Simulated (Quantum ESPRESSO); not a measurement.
Cu, 1 atom in the cell. Symmetry: Fm-3m, No. 225, cubic system. Conventional cell: a = 3.615 Å, b = 3.615 Å, c = 3.615 Å, α = 90.00°, β = 90.00°, γ = 90.00°. Cu (site symmetry m-3m) has 12 Cu at 2.56 Å as nearest neighbours. 

| Item | Value |
| --- | --- |
| Program | Quantum ESPRESSO 7.5 |
| Task | band structure |
| Functional | PBE |
| Potentials or basis | PseudoDojo 0.4 FR PBE standard |
| Cutoff | 1252 eV |
| Density cutoff | 5007 eV |
| k mesh | 16 × 16 × 16 |
| Occupations | fermi-dirac, width 0.05 eV |
| Spin | non-collinear spin, zero start, spin-orbit coupling |
| Starting moments | [[0.0, 0.0, 0.0]] μB |
| Mixing beta | 0.3 |
| Most SCF iterations | 120 |
| SCF threshold | 2e-10 Ry |

Potentials or basis: PseudoDojo 0.4 FR PBE standard.

The run is started by

```console
$ OMP_NUM_THREADS=1 pw.x -in pw.in > pw.out
$ OMP_NUM_THREADS=1 pw.x -in bands.in > bands.out
```

Hardware: 1 thread of Intel(R) Xeon(R) 6975P-C (Granite Rapids), with other jobs on the host.

**Question.** How long does it take, and how much memory?

**Answer.** Run time: 120 s on 1 thread of Intel(R) Xeon(R) 6975P-C (Granite Rapids), with other jobs on the host, peak memory 0.26 GiB. Counts: scf iterations 10, k pools 1, bands 38, k points 145, g dense 9409.
